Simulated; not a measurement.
# TaSeS (P3m1): one cell, many starting occupations

Task: map the metastable states of TaSeS (P3m1) by varying the start. Cell and atoms stay fixed.

Program: an electronic-structure code. Level of theory: DFT PBE+U (U = 5 eV, J = 0.5 eV on Ta d), plane waves, PAW, no spin–orbit coupling unless a run says so. These are calculated values, not measurements.

## 1. The system as given

The structure is trigonal, space group P3m1 (No. 156). Conventional cell: a = 3.433 Å, b = 3.433 Å, c = 6.400 Å, α = 90.00°, β = 90.00°, γ = 120.00°. Around S (site symmetry 3m) lie 3 Ta at 2.49 Å. Around Se (site symmetry 3m) lie 3 Ta at 2.62 Å. Ta (site symmetry 3m) has 3 S at 2.49 Å and 3 Se at 2.62 Å as nearest neighbours.

Structure file:

```
S Se Ta
1.0
     3.43333    0.00000    0.00000
    -1.71666    2.97335    0.00000
     0.00000    0.00000    6.39995
S Se Ta
1 1 1
Direct
  0.33333 0.66667 0.24549
  0.66667 0.33333 0.74391
  0.00000 0.00000 0.01060
```

Magnetic order typed: ferromagnetic.

The runs: from atoms, symmetry kept, no search; natural orbitals of the symmetric run, filled by rank; random orbitals: single harmonics, first filling; random orbitals: fully mixed, first filling; random orbitals: drawn by pairs, first filling; from atoms, default search.

## 2. From atoms, symmetry kept, no search

Input file input.yaml:

```yaml
crystal:
  lattice:
    - [3.43332823, 0.0, 0.0]
    - [-1.71666411, 2.97334946, 0.0]
    - [0.0, 0.0, 6.39995085]
  atoms:
    - { symbol: S, position: [0.3333333333, 0.6666666667, 0.245495] }
    - { symbol: Se, position: [0.6666666667, 0.3333333333, 0.743908] }
    - { symbol: Ta, position: [0.0, 0.0, 0.010597], spin: 1.0 }
basis:
  ecutwfc: 420
  ecutrho_ratio: 4
kpoints:
  mp_grid: { grid: [6, 6, 3] }
hamiltonian:
  xc: pbe
  hubbard: { sites: [{ site: 2, l: d, u: 5.0, j: 0.5 }] }
scf:
  occupations: { method: gaussian, width: 0.05 }
  lower_state_search: "off"
  max_iter: 150
output:
  forces: true
  stress: true
  eigenvalues: true
  populations: true
  hubbard: { sites: [{ site: 2, l: d }] }
magnetization:
  spin_polarized: true
```

The run is started by

```bash
$ dft run input.yaml --threads 2 --pin off --max-ram 3072MiB --backend cpu --events-out ev --progress --plain --runs-dir out
```

The log of the run, shortened:

```text
Warning: RAYON_NUM_THREADS=2 ignored (pool sized by the plan → 2); use --threads N
S: projections on atomic orbitals take those of the free atom [Ne] 3s2 3p4, of charge +0.00 (hamiltonian.pseudopotentials.projection_atoms); the dataset's partial waves leave at most 1.6e-7 of an orbital's norm unspanned inside its sphere
Se: projections on atomic orbitals take those of the free atom [Ar] 3d10 4s2 4p4, of charge +0.00 (hamiltonian.pseudopotentials.projection_atoms); the dataset's partial waves leave at most 2.3e-6 of an orbital's norm unspanned inside its sphere
[...]
--- Band table (eV; the first three rows and the last of 34) ---
[... band rows left out ...]
[...]
Occupation matrices written to <dir>
--- Löwdin populations: 3 sites ---
  site symbol       q [e]    m [muB]
     0      S      6.3045    -0.1021
     1     Se     16.2251    -0.1869
     2     Ta     12.2821     1.2583
  spilling = 0.005379 (of n_electrons = 35.000000)
--- Occupation matrices: 1 shell (run DFT+U table (all-electron-ortho-atomic); ε = 3.97e-3) ---
  Ta2 d_5D: site group C3v (3m)
  Ta2 d_5D up     Tr n = 2.4656  λ = 0.397 0.397 0.512 0.579 0.579  [2× x2-y2 0.33 E(1.00) | z2 1.00 A1(1.00) | 2× xz 0.33 E(1.00)]
  Ta2 d_5D dn     Tr n = 1.2329  λ = 0.142 0.153 0.153 0.393 0.393  [z2 1.00 A1(1.00) | 2× x2-y2 0.33 E(1.00) | 2× xz 0.33 E(1.00)]
  Tr n, λ and their labels are of the run-group-symmetrised matrices; stabiliser: 6 of 12 elements of G0×{1,Θ} (closed), max defect 1.6e-15 at τ = 8.4e-4
```

It took 5.8 s on 2 threads of Arm Neoverse V2, shared host; peak memory 0.4 GiB.

Result: no gap, pressure 4.7 GPa, moments in spheres S -0.06; Se -0.12; Ta 0.67 μB, largest force component 0.10 eV/Å, 6 symmetry operations imposed.

How the shells are filled (orbitals counted by the eigenvalues of the occupation matrices):

```tsv
shell	channel	electrons	over 0.8	0.2 to 0.8	under 0.2
Ta 5d (atom 3)	up	2.47	0	5	0
Ta 5d (atom 3)	down	1.23	0	2	3
```

## 3. Natural orbitals of the symmetric run, filled by rank

Changes to input.yaml since step 2:

```diff
@@ -16,3 +16,21 @@
   xc: pbe
-  hubbard: { sites: [{ site: 2, l: d, u: 5.0, j: 0.5 }] }
+  hubbard:
+    sites:
+      - { site: 2, l: d, u: 5.0, j: 0.5, starting_ns: [{ spin: up, occupation_matrix: s2up }, { spin: down, occupation_matrix: s2down }] }
+    occupation_matrices:
+      s2up:
+        matrix:
+          - [0.02, 0.0, 0.0, 0.0, 0.0]
+          - [0.0, 0.02, 0.0, 0.0, 0.0]
+          - [0.0, 0.0, 0.64035, -0.45221, 0.0]
+          - [0.0, 0.0, -0.45221, 0.34965, 0.0]
+          - [0.0, 0.0, 0.0, 0.0, 0.02]
+      s2down:
+        matrix:
+          - [0.02, 0.0, 0.0, 0.0, 0.0]
+          - [0.0, 0.02, 0.0, 0.0, 0.0]
+          - [0.0, 0.0, 0.02, 0.0, 0.0]
+          - [0.0, 0.0, 0.0, 0.02, 0.0]
+          - [0.0, 0.0, 0.0, 0.0, 0.02]
+    ns_hold: { iters: 10 }
 scf:
@@ -27,2 +45,6 @@
   hubbard: { sites: [{ site: 2, l: d }] }
+  write_density: true
+  write_potential: true
+  elf: true
+  volumetric_format: npy
 magnetization:
```

The typed matrices are held for 10 cycles.

The run is started by

```bash
$ dft run input.yaml --threads 2 --pin off --max-ram 3072MiB --backend cpu --events-out ev --progress --plain --runs-dir out
```

The log of the run:

```text
Warning: crystal.symmetry: narrowed to the stabiliser of the occupation matrices — unitary ops 6 → 2; lowered by the specified shell (site 2, l: d); largest admitted image defect 1.5e-9, smallest excluded 4.7e-1 — at a splitting's scale: the group the occupation matrices' own texture admits
Warning: RAYON_NUM_THREADS=2 ignored (pool sized by the plan → 2); use --threads N
S: projections on atomic orbitals take those of the free atom [Ne] 3s2 3p4, of charge +0.00 (hamiltonian.pseudopotentials.projection_atoms); the dataset's partial waves leave at most 1.6e-7 of an orbital's norm unspanned inside its sphere
Se: projections on atomic orbitals take those of the free atom [Ar] 3d10 4s2 4p4, of charge +0.00 (hamiltonian.pseudopotentials.projection_atoms); the dataset's partial waves leave at most 2.3e-6 of an orbital's norm unspanned inside its sphere
Ta: projections on atomic orbitals take those of the free atom [Kr 4d10 4f14] 5s2 5p6 5d3 6s2, of charge +0.00 (hamiltonian.pseudopotentials.projection_atoms); the dataset's partial waves leave at most 6.0e-5 of an orbital's norm unspanned inside its sphere
Engine: dft, aarch64-unknown-linux-gnu
Pseudopotentials: kind: paw
Pseudopotential: S, paw, valence charge 6, recommended cutoff 420 eV (normal), S.paw
Pseudopotential: Se, paw, valence charge 16, recommended cutoff 420 eV (normal), Se.paw
Pseudopotential: Ta, paw, valence charge 13, recommended cutoff 420 eV (normal), Ta.paw
Functional definition: PBE
  parameter kappa = 0.804
  parameter beta = 0.06672455060314922
  exchange = pbe_x(kappa = kappa, mu = beta*pi^2/3)
  correlation = pbe_c(beta = beta)
Crystal: 3 atoms, lattice volume = 65.334 Å³
Basis set: ecut = 420 eV, 1305 PW (Γ), exchange–correlation on 48×48×90 points (8 copies of the dense FFT grid, shifted against one another)
Bands: 22, of which v1, the nominal top of the filled ones, is band 18 counted from 1 (17 counted from 0)
Symmetry: 2 space group operations
k-points: 34 of 108 (time reversal used)
Non-local potential: S, projectors of the file, l = 0: 2, l = 1: 2, l = 2: 2
Non-local potential: Se, projectors of the file, l = 0: 2, l = 1: 2, l = 2: 3, l = 3: 1
Non-local potential: Ta, projectors of the file, l = 0: 3, l = 1: 2, l = 2: 2, l = 3: 1
PAW form: soft (Blöchl's): semilocal exchange-correlation on the pseudo side does not see the compensation charge
PAW one-centre angular grid: S, 110 points (default); XC on 64 Gauss nodes
PAW one-centre angular grid: Se, 590 points (default); XC on 64 Gauss nodes
PAW one-centre angular grid: Ta, 590 points (default); XC on 64 Gauss nodes
Initial density: superposition of atomic densities (chi_scale 0.1, normalization cell, long waves kept (reshape's long-wave potential 0.09 eV rms))
Starting moments: Σ|m| = 1 μB on 1 of 3 sites
Initial wavefunctions: pseudopotential atomic-orbital guess
Functional: x = pbe(κ = 0.804, μ = 0.2195149727645171), c = pbe(β = 0.06672455060314922)
SCF iter   1: F=—  HF=-16299.962558 eV  |F-HF|=—  |Δ(HF+E_count)|=         —  Δρ=3.51e-2 (↑3.51e-2 ↓3.01e-2)  dr2=3.41e0  dr2_m=2.07e-1  M=0.892 μB ∫|m|=0.942 μB  β_m=0.30  ethr=3.10e-3  ⟨swp⟩=6.0  Hψ=7435  notcnv=0
preconditioner: auto → Resta (q_TF=auto, 2.459 Å⁻¹)  ε∞=5.4  [insulator: Δε(μ)=0.099 eV  Ē_g=9.064 eV  σ=0.050 eV  W_gap=0.58  n_scr=22 (ndim 8)  ℏωp=18.9 eV  f_vac=0.019  D(μ)=0.60/eV (n_scr^D=2)  ε∞_Penn≈5.4]
spin=Collinear: Resta preconditioning applied to the charge; magnetization (m = ρ↑ − ρ↓) channel mixes plain (no charge-response kernel on spin).
SCF iter   2: F=—  HF=-16299.495052 eV  |F-HF|=—  |Δ(HF+E_count)|=   4.68e-1  Δρ=2.53e-2 (↑2.53e-2 ↓2.16e-2)  dr2=1.40e0  dr2_m=1.09e-1  M=0.920 μB ∫|m|=0.972 μB  β_m=0.30  ethr=3.10e-3  ⟨swp⟩=2.0  Hψ=2315  notcnv=0  defer=28
SCF iter   3: F=—  HF=-16299.154655 eV  |F-HF|=—  |Δ(HF+E_count)|=   3.40e-1  Δρ=1.23e-2 (↑1.23e-2 ↓1.14e-2)  dr2=7.95e-2  dr2_m=5.67e-2  M=0.926 μB ∫|m|=0.985 μB  β_m=0.30  ethr=3.10e-3  ⟨swp⟩=2.9  Hψ=2435  notcnv=0  defer=28
SCF iter   4: F=—  HF=-16299.167677 eV  |F-HF|=—  |Δ(HF+E_count)|=   1.30e-2  Δρ=7.66e-3 (↑7.49e-3 ↓7.66e-3)  dr2=1.57e-2  dr2_m=2.99e-2  M=0.928 μB ∫|m|=0.995 μB  β_m=1.00  ethr=2.27e-4  ⟨swp⟩=3.1  Hψ=3406  notcnv=0  defer=31
SCF iter   5: F=—  HF=-16299.199834 eV  |F-HF|=—  |Δ(HF+E_count)|=   3.22e-2  Δρ=1.36e-3 (↑1.36e-3 ↓1.15e-3)  dr2=2.05e-3  dr2_m=5.01e-4  M=0.950 μB ∫|m|=1.033 μB  β_m=1.00  ethr=4.48e-5  ⟨swp⟩=2.4  Hψ=2964  notcnv=0  defer=31
SCF iter   6: F=—  HF=-16299.201288 eV  |F-HF|=—  |Δ(HF+E_count)|=   1.45e-3  Δρ=6.37e-4 (↑6.37e-4 ↓5.66e-4)  dr2=8.99e-4  dr2_m=3.32e-5  M=0.959 μB ∫|m|=1.047 μB  β_m=1.00  ethr=5.86e-6  ⟨swp⟩=2.0  Hψ=2574  notcnv=0  defer=31
SCF iter   7: F=—  HF=-16299.202134 eV  |F-HF|=—  |Δ(HF+E_count)|=   8.46e-4  Δρ=2.66e-4 (↑2.66e-4 ↓2.54e-4)  dr2=1.98e-4  dr2_m=2.64e-6  M=0.961 μB ∫|m|=1.052 μB  β_m=0.30  ethr=2.57e-6  ⟨swp⟩=2.9  Hψ=2402  notcnv=0  defer=31
Mixer restart at iter 7: flushing history
spin-set hold released at iteration 7 (site moments contracting): the magnetisation degrees of freedom join the quasi-Newton model from the next iteration; the mixer history was flushed
SCF iter   8: F=—  HF=-16299.202303 eV  |F-HF|=—  |Δ(HF+E_count)|=   1.69e-4  Δρ=2.00e-4 (↑2.00e-4 ↓1.93e-4)  dr2=1.15e-4  dr2_m=1.56e-6  M=0.962 μB ∫|m|=1.052 μB  β_m=0.64  ethr=5.67e-7  ⟨swp⟩=1.5  Hψ=1961  notcnv=0  defer=31
SCF iter   9: F=—  HF=-16299.202540 eV  |F-HF|=—  |Δ(HF+E_count)|=   2.37e-4  Δρ=5.26e-5 (↑5.15e-5 ↓5.26e-5)  dr2=1.15e-5  dr2_m=1.02e-7  M=0.962 μB ∫|m|=1.053 μB  β_m=0.65  ethr=3.28e-7  ⟨swp⟩=2.0  Hψ=2021  notcnv=0  defer=31
[... 36 lines left out ...]
SCF iter  45: F=—  HF=-16301.003280 eV  |F-HF|=—  |Δ(HF+E_count)|=   1.97e-3  Δρ=4.07e-4 (↑4.07e-4 ↓1.06e-4)  dr2=7.24e-5  dr2_m=2.63e-5  M=1.000 μB ∫|m|=1.356 μB  β_m=0.74  ethr=2.40e-9  ⟨swp⟩=4.2  Hψ=4462  notcnv=0  defer=31
SCF iter  46: F=—  HF=-16301.003710 eV  |F-HF|=—  |Δ(HF+E_count)|=   4.30e-4  Δρ=4.91e-4 (↑4.91e-4 ↓2.53e-5)  dr2=1.73e-4  dr2_m=3.53e-5  M=1.000 μB ∫|m|=1.373 μB  ethr=2.40e-9  ⟨swp⟩=5.2  Hψ=8089  notcnv=0
Mixer restart at iter 46: flushing history
iteration 46: the SCF's residuals had fallen too slowly under its mixing. It goes on by minimising its free energy, and can end on another state than longer mixing would; under `scf.algorithm: density_mixing` no SCF does so, but by `scf.convergence.dm_fallback`
SCF iter  47: F=—  HF=-16301.011710 eV  |F-HF|=—  |Δ(HF+E_count)|=   8.00e-3  Δρ=4.80e-4 (↑4.33e-4 ↓4.80e-4)  dr2=2.89e-4  dr2_m=5.69e-5  M=1.000 μB ∫|m|=1.439 μB  ethr=2.40e-9  ⟨swp⟩=4.1  Hψ=11724  notcnv=0
SCF iter  48: F=—  HF=-16301.013794 eV  |F-HF|=—  |Δ(HF+E_count)|=   2.08e-3  Δρ=1.59e-4 (↑1.54e-4 ↓1.59e-4)  dr2=9.42e-5  dr2_m=4.79e-6  M=1.000 μB ∫|m|=1.466 μB  ethr=2.40e-9  ⟨swp⟩=4.0  Hψ=7933  notcnv=0
SCF iter  49: F=—  HF=-16301.013789 eV  |F-HF|=—  |Δ(HF+E_count)|=   5.29e-6  Δρ=7.43e-5 (↑7.43e-5 ↓4.19e-5)  dr2=1.10e-5  dr2_m=4.54e-7  M=1.000 μB ∫|m|=1.467 μB  ethr=2.40e-9  ⟨swp⟩=2.8  Hψ=6404  notcnv=0
SCF iter  50: F=—  HF=-16301.013787 eV  |F-HF|=—  |Δ(HF+E_count)|=   1.81e-6  Δρ=1.36e-5 (↑1.36e-5 ↓8.49e-6)  dr2=6.78e-7  dr2_m=2.43e-8  M=1.000 μB ∫|m|=1.467 μB  ethr=2.40e-9  ⟨swp⟩=2.5  Hψ=5610  notcnv=0
SCF iter  51: F=—  HF=-16301.013788 eV  |F-HF|=—  |Δ(HF+E_count)|=   1.18e-6  Δρ=3.41e-6 (↑3.41e-6 ↓3.22e-6)  dr2=2.94e-8  dr2_m=2.63e-9  M=1.000 μB ∫|m|=1.467 μB  ethr=2.86e-10  ⟨swp⟩=7.4  Hψ=10124  notcnv=0
SCF iter  52: F=-16301.013788 eV  HF=-16301.013788 eV  |F-HF|=6.22e-10  |Δ(HF+E_count)|=   1.58e-8  Δρ=6.41e-7 (↑6.41e-7 ↓4.56e-7)  dr2=9.35e-10  dr2_m=4.70e-11  M=1.000 μB ∫|m|=1.467 μB  ethr=8.40e-11  ⟨swp⟩=6.0  Hψ=8507  notcnv=0
SCF iter  53: F=-16301.013788 eV  HF=-16301.013788 eV  |F-HF|=6.22e-10  |Δ(HF+E_count)|=  1.82e-12  Δρ=6.41e-7 (↑6.41e-7 ↓4.56e-7)  dr2=9.35e-10  dr2_m=4.70e-11  M=1.000 μB ∫|m|=1.467 μB  ethr=2.67e-12  ⟨swp⟩=5.0  Hψ=8703  notcnv=0
WARN: hamiltonian.hubbard: on 1 of 2 specified blocks the occupation matrix of this SCF's result fails the test of the specified filling. At site 2 ↑ (sites count from 0 in the list of atoms of the cell that this SCF solves) the least filled combination of the orbitals specified full has occupation 0.580, and the fullest combination of the orbitals specified empty has occupation 0.580; the filling counts as kept where the first is at least 0.75 and exceeds the second by more than 0.25. The state of this SCF's result may not hold the specified filling, though these bounds can also misjudge a state that does. This warning does not say which state is lower in energy, or whether the specified filling is a self-consistent state at all; see hamiltonian.hubbard.sites[].starting_ns, Limitations, and scf.initial_density.shell_occupations in the input reference
SCF 1 converged in 53 iterations: F = -16301.013788 eV  dr2 = 9.35e-10
SCF converged after 53 iterations
Stability not told: the lowest value that the SCF's own minimisation read on its close, 1.4e-1 (residual 4.0e-3), is positive but too near zero to vouch for directions that it does not look along: no lower mode is shown, and none is ruled out
Magnetization: 1.0000 μB (18.0000 up, 17.0000 down)
Absolute magnetization: 1.4606 μB (∫|ρ↑−ρ↓|, with the PAW one-centre terms)
Spin contamination: 0.1241 ħ² per cell (⟨S²⟩ above its minimum at these occupations)
Per-site moments (μB) at R_I (Å): [(-0.059672253094540446, 1.0262271848932047), (-0.11659535174590643, 1.079016884620201), (0.6678139233587351, 1.0262271848932047)]
Free energy (F): -16301.013788 eV
Harris-Foulkes:  -16301.013788 eV  (|F-HF|=6.22e-10)
Internal energy: -16301.013781 eV  (E = F + TS)
E sigma→0 (E₀):  -16301.013785 eV
Entropy (-TS):   -0.000008 eV (-0.003 meV/atom)
Fermi energy:    10.635369 eV
--- Per-component energies (eV) ---
  E_band       = -562.219667
  E_kinetic    = 592.348839
  E_local      = -4012.701843  (includes V_loc(G=0)·N_el)
  E_nonlocal   = -553.728475
  E_hartree    = 1849.904157
  E_xc         = -420.697292
  E_vxc        = -390.811196  (∫ρ·V_xc dr)
  E_hubbard    = 4.628416  (on-site DFT+U / exact-exchange correction)
  E_vhub       = 0.935199  (the Hubbard potential's part of the band-sum identity)
  E_paw        = -10907.624912  (= ΣΔE_a)
  E_vpaw       = 101.929969  (= ΣTr[D̂ρ^β])
  E_aug_tail   = -0.000428  (compensation charges beyond the density's cutoff)
  E_ewald      = -2853.142243
  E_smearing   = -0.000008  (= −TS)
  E_closure    = 0.000000  (closes the sum)
  Σ components = -16301.013788   (vs F -16301.013788, Δ=0.00e0)
--- DFT+U+J on-site energies (Liechtenstein; fll double counting; per corrected site; eV) ---
  site 2 (l=d): U=5.0000  J=0.5000  Tr N=3.6985  E_int=28.604343  E_dc=23.975927  E_U=4.628416
--- Specified on-site occupations, and those of the state reported ---
  electrons in the specified blocks: 1.1500 specified, 3.6985 found
  site 2 (l=d) ↑: largest change of an orbital's occupation 0.5595; electrons 1.0500 specified, 2.4656 found; spectral distance 0.9961
  site 2 (l=d) ↓: largest change of an orbital's occupation 0.3730; electrons 0.1000 specified, 1.2329 found; spectral distance 0.5729
--- Forces (eV/Å), atoms counted from 1 ---
  atom   1  S      0.00000000     0.00000931    -0.05748860
  atom   2  Se     0.00000000     0.00000439    -0.04253882
  atom   3  Ta    -0.00000000    -0.00001272     0.10001307
  max |Σ_I F_I| component: 1.43e-5 eV/Å
--- Stress (GPa, compression-positive) ---
        6.457785       0.000000       0.000000
        0.000000       6.457912       0.000012
        0.000000       0.000013       1.246412
  P = ⅓ Tr σ = 4.7207 GPa (47.207 kbar)
--- Band table (eV; the first three rows and the last of 68) ---
  k-point 0 ↑: bands = ["-58.9544", "-37.1987", "-37.1987", "-37.1919", "-37.1919", "-37.1911", "-25.4730", "-25.4576", "-25.4576", "-4.3096", "-2.7400", "3.6531", "6.9281", "6.9281", "8.8549", "9.4934", "9.4934", "9.8900", "10.2442", "10.2442", "14.2721", "14.2722"]
  k-point 1 ↑: bands = ["-58.9544", "-37.1987", "-37.1987", "-37.1919", "-37.1919", "-37.1911", "-25.4730", "-25.4575", "-25.4575", "-4.1798", "-2.9700", "4.2430", "6.9423", "6.9423", "7.4556", "9.4854", "9.4855", "10.1705", "10.1705", "10.5316", "14.4571", "14.4571"]
  k-point 2 ↑: bands = ["-58.9520", "-37.1988", "-37.1984", "-37.1920", "-37.1915", "-37.1908", "-25.5126", "-25.4703", "-25.4624", "-3.9334", "-2.6581", "4.1348", "6.1646", "7.0845", "7.6052", "8.6831", "8.9764", "9.5080", "10.7579", "11.0250", "13.8555", "14.2704"]
  k-point 33 ↓: bands = ["-58.5442", "-37.2255", "-37.2240", "-37.2127", "-37.2123", "-37.2025", "-25.1044", "-24.9961", "-24.8076", "-2.6062", "-2.4270", "4.8574", "5.6391", "6.5724", "6.9602", "7.4552", "7.7367", "11.8660", "13.2207", "13.9938", "14.8106", "15.8542"]
Occupation matrices written to <dir>
--- Löwdin populations: 3 sites ---
  site symbol       q [e]    m [muB]
     0      S      6.3045    -0.1021
     1     Se     16.2251    -0.1869
     2     Ta     12.2821     1.2583
  spilling = 0.005379 (of n_electrons = 35.000000)
--- Occupation matrices: 1 shell (run DFT+U table (all-electron-ortho-atomic); ε = 5.89e-3) ---
  Ta2 d_5D: site group C3v (3m)
  Ta2 d_5D up     Tr n = 2.4656  λ = 0.397 0.397 0.512 0.580 0.580  [2× x2-y2 0.33 E(1.00) | z2 1.00 A1(1.00) | 2× yz 0.33 E(1.00)]
  Ta2 d_5D dn     Tr n = 1.2329  λ = 0.142 0.153 0.153 0.393 0.393  [z2 1.00 A1(1.00) | 2× x2-y2 0.33 E(1.00) | 2× yz 0.33 E(1.00)]
  specified occupation → Ta2 d_5D up: matrix, ‖Δ‖_F = 0.9961, Tr Δ = -1.4156, displaced = 1.0983, d_λ = 0.9961; orbital distance = 0.7071
  specified occupation → Ta2 d_5D dn: matrix, ‖Δ‖_F = 0.5729, Tr Δ = -1.1329, displaced = 0.5665, d_λ = 0.5729; orbital distance = 0.0000
  Tr n, λ and their labels are of the run-group-symmetrised matrices; stabiliser: 6 of 12 elements of G0×{1,Θ} (closed), max defect 2.2e-5 at τ = 1.2e-3
```

It took 55 s on 2 threads of Arm Neoverse V2, shared host; peak memory 0.57 GiB.

It ends with no gap, pressure 4.7 GPa, moments in spheres S -0.06; Se -0.12; Ta 0.67 μB, largest force component 0.10 eV/Å, 2 symmetry operations imposed. The program reports that the typed filling wasn't kept.

The shells' filling, with natural orbitals sorted by occupation:

```tsv
shell	channel	electrons	over 0.8	0.2 to 0.8	under 0.2
Ta 5d (atom 3)	up	2.47	0	5	0
Ta 5d (atom 3)	down	1.23	0	2	3
```

Density in a lattice plane of the grid's cell (edges 3.43 and 6.40 Å, at 0.000 of the third edge), which holds Ta.

Ten even steps from '0' (0.01 e/Å³) to '9' (4.33 e/Å³):
```
995200000259
542100000124
110000000001
000000110000
000001110000
000000100000
000000000000
000000000000
000000000000
000000000000
000000000000
000000000000
000000000000
000000000000
000001110000
000000100000
211000000011
863100000136
997200000279
798200000289
```
Columns run along the first of these edges and rows up along the second, over one cell in 12 and 20 even steps from the bottom left corner. Atoms in the plane (fractional): Ta at (0.00, 0.01).

ELF in the same plane.

Ten even steps from '0' (0.00) to '9' (0.78):
```
689423432498
875246764257
222478887422
123689998632
124789998742
113689998631
002589998520
001357875310
000122322100
000000000000
000001110000
000245654200
001478987410
112689998621
123699999632
112589998521
542368886324
987335653379
369513431596
049512321594
```
Columns run along the first of these edges and rows up along the second, over one cell in 12 and 20 even steps from the bottom left corner. Atoms in the plane (fractional): Ta at (0.00, 0.01).

Both are smooth fields of the valence electrons: close to the nuclei they are not physical.

Spin density (up less down) in a lattice plane of the grid's cell (edges 3.43 and 6.40 Å, at 0.000 of the third edge), which holds Ta.

Ten even steps from '0' (-0.03 e/Å³) to '9' (0.23 e/Å³):
```
666432223466
985321112358
654211111245
332110001123
221100000112
111000000011
111000000011
111111111111
111111111111
111111111111
111111111111
111111111111
111110001111
111110001111
222110001122
443210001234
864321112346
876422122467
456532223565
447532223574
```
Columns run along the first of these edges and rows up along the second, over one cell in 12 and 20 even steps from the bottom left corner. Atoms in the plane (fractional): Ta at (0.00, 0.01).

Outside the cores ELF peaks at 0.93 beside S, off the lines to its neighbours, 0.9 Å from S; 0.88 beside Se, off the lines to its neighbours, 1.0 Å from Se; 0.87 on the S–Ta line, 0.8 Å from S.

ELF in the plane through atom 1 (S) and two of its nearest Ta neighbours, 7.2 Å on a side, that atom in the middle and its first bond to the right.

Ten even steps from '0' (0.01) to '9' (0.90):
```
1367766432122233224688887
3799988751257752257888899
6996248852675575268742489
7994028962761176268742478
7999789852587773157777787
4899998631134321246778875
0256663112555543322233432
0000000027899887411455322
2210000168974588525866742
7874100389830289537612752
8998410279985799526767742
8998620158999987312455312
8888620014677642123443333
7775300000011100268998763
4432000111000001689867884
2211013577530003898203884
2221136889873003899636994
2222257899986101699999973
2222357888886100268887531
```
Atoms in the plane (Å from the middle): S (2.4, -2.5), Se (2.7, 2.6), S (0.0, 0.0), Ta (2.5, 0.0), S (-2.4, 2.5), Ta (0.1, 2.5).

(Continued in part 2 of 3.)
